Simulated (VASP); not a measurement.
Write the native input for VASP 6.6.1 that does the following.

| Item | Value |
| --- | --- |
| Task | single point |
| Functional | PBEsol |
| Potentials or basis | VASP PAW PBE potentials, release 64 (Si, C) |
| Cutoff | 450 eV |
| k mesh | 2 × 3 × 3 |
| Occupations | gaussian, width 0.03 eV |
| Spin | collinear spin, ferromagnetic start |
| Starting moments | [0.0, 0.0, 0.0, 0.0, 0.0, 0.0, 0.0, 0.0, 0.0, 0.0, 0.0, 0.75, 0.75, 0.75, 0.0, 0.0, 0.0, 0.0, 0.0, 0.75, 0.0, 0.0, 0.0] μB |
| Dq | -1 |
| Further INCAR settings | LREAL = Auto; ALGO = All; EDIFF = 1e-05; ISYM = 0; NELECT = 93.0 |

The structure of Si11C12 (a cell with a defect) lies in POSCAR:

```
Si11C12
1.0
    0.0000000000      6.5370000000      6.5370000000
    4.3580000000      0.0000000000      4.3580000000
    4.3580000000      4.3580000000      0.0000000000
Si C
11 12
Direct
    0.0000000000      0.0000000000      0.5000000000
    0.0000000000      0.5000000000      0.0000000000
    0.0000000000      0.5000000000      0.5000000000
    0.3333330000      0.0000000000      0.0000000000
    0.3333330000      0.0000000000      0.5000000000
    0.3333330000      0.5000000000      0.0000000000
    0.3333330000      0.5000000000      0.5000000000
    0.6666670000      0.0000000000      0.0000000000
    0.6666670000      0.0000000000      0.5000000000
    0.6666670000      0.5000000000      0.0000000000
    0.6666670000      0.5000000000      0.5000000000
    0.0833333333      0.1250000000      0.1250000000
    0.0833333333      0.1250000000      0.6250000000
    0.0833333333      0.6250000000      0.1250000000
    0.0833333333      0.6250000000      0.6250000000
    0.4166663333      0.1250000000      0.1250000000
    0.4166663333      0.1250000000      0.6250000000
    0.4166663333      0.6250000000      0.1250000000
    0.4166663333      0.6250000000      0.6250000000
    0.7500003333      0.1250000000      0.1250000000
    0.7500003333      0.1250000000      0.6250000000
    0.7500003333      0.6250000000      0.1250000000
    0.7500003333      0.6250000000      0.6250000000
```

The input as run:

INCAR

```
SYSTEM = Si11C12
PREC     = Accurate       ! precision mode
ENCUT    = 450            ! plane-wave cutoff, eV
EDIFF    = 1E-5           ! SCF threshold, eV
ISMEAR   = 0              ! smearing method
SIGMA    = 0.03           ! smearing width, eV
LREAL    = Auto         
LASPH    = .True.         ! aspherical terms in the spheres
NELM     = 120            ! most SCF steps
ALGO     = All            ! electronic algorithm
ISIF     = 2              ! what is computed and relaxed
LWAVE    = .False.        ! write WAVECAR
LCHARG   = .False.        ! write CHGCAR
ISPIN    = 2              ! spin polarisation
MAGMOM   = 0 0 0 0 0 0 0 0 0 0 0 0.75 0.75 0.75 0 0 0 0 0 0.75 0 0 0 ! initial moments
LORBIT   = 11             ! projections on sites
GGA      = PS             ! functional
NELECT   = 93.0         
ISYM     = 0            
KPAR     = 4
```

KPOINTS

```
regular mesh
0
Gamma
  2 3 3
  0 0 0
```

Potentials or basis: VASP PAW PBE potentials, release 64 (Si, C).

The run is started by

```sh
$ cat potpaw_PBE.64/Si/POTCAR potpaw_PBE.64/C/POTCAR > POTCAR
$ mpirun -np 4 vasp_std > vasp.out
```

It gave:

```yaml
Largest_force: 1.785 eV/Å
Band_gap_on_the_k_mesh: none (metal or under the smearing width)
Net_moment: 1.04 μB per cell
Site_moments: Si -0.00, +0.01, +0.00, -0.01; C +0.04, +0.08, +0.00, +0.03, +0.02, +0.26 μB
Valence_electrons_inside_the_program's_atomic_spheres: Si 1.69, 1.70; C 2.40, 2.54, 2.55, 2.41
```

Caveat: the k mesh is coarse (spacing up to 0.42 Å⁻¹), so the values aren't converged; the cell is charged against a uniform background, so pressure and absolute levels hang on convention; the PAW data sets were made with another functional, which shifts forces and pressure a little.

It took 2.8 min on 4 MPI ranks on Intel(R) Xeon(R) 6975P-C (Granite Rapids), with other jobs on the host, peak memory 0.76 GiB a rank.
